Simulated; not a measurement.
**Electrostatic potentials at the Si nuclei in CaSiO₃**

Cell: a computed structure from the Materials Project (it need not be an observed phase), taken as it stands.

```cif
data_CaSiO3
_symmetry_space_group_name_H-M 'P2_1/c'
_symmetry_Int_Tables_number 14
_cell_length_a 7.0842
_cell_length_b 7.3254
_cell_length_c 15.4346
_cell_angle_alpha 90.000
_cell_angle_beta 95.464
_cell_angle_gamma 90.000
loop_
_atom_site_label
_atom_site_type_symbol
_atom_site_symmetry_multiplicity
_atom_site_Wyckoff_symbol
_atom_site_fract_x
_atom_site_fract_y
_atom_site_fract_z
Ca1 Ca 4 e 0.0292 0.1244 0.2526
Ca5 Ca 4 e 0.2635 0.3785 0.1022
Ca9 Ca 4 e 0.2605 0.8731 0.1000
Si13 Si 4 e 0.5569 0.1236 0.1985
Si17 Si 4 e 0.7691 0.4076 0.0925
Si21 Si 4 e 0.7693 0.8414 0.0923
O25 O 4 e 0.5929 0.9446 0.1358
O29 O 4 e 0.5939 0.3032 0.1358
O33 O 4 e 0.7270 0.6242 0.1097
O37 O 4 e 0.3305 0.1250 0.2014
O39 O 4 e 0.7006 0.1235 0.2855
O41 O 4 e 0.7628 0.3720 0.9902
O45 O 4 e 0.7660 0.8775 0.9906
O49 O 4 e 0.9639 0.6128 0.6519
O53 O 4 e 0.9649 0.1391 0.6506
```

One atom of each set is listed.

All values are calculated (DFT, PBE, plane waves and PAW, scalar-relativistic, 420 eV cutoff, Γ-centred 3×3×2 k-points, Fermi–Dirac smearing 0.02 eV), not measured.

The potential at a nucleus is that of all electrons and the other nuclei. A higher potential binds the core electrons more strongly, so differences between sites of one element are the initial-state part of core-level shifts.

Task: Rank the Si sites by the potential at the nucleus, lowest first, and give each against the lowest.
A. Si17: 4 O at 1.60–1.65 Å
B. Si21: 4 O at 1.59–1.66 Å
C. Si13: 4 O at 1.61–1.67 Å

Result: B (0.00 V), A (0.12 V), C (0.23 V).

The largest force is 0.4 eV/Å, so the atoms aren't at the calculated equilibrium and relaxing them would move these values.

Time and hardware: the run behind this (60 atoms in its input) took 3.9 min of wall time on one thread of Arm Neoverse V1. Command: `dft run input.yaml --threads 1 --pin off --max-ram 3072MiB --backend cpu --events-out ev --progress --plain --runs-dir out`. The host was shared, and the program was a development build.
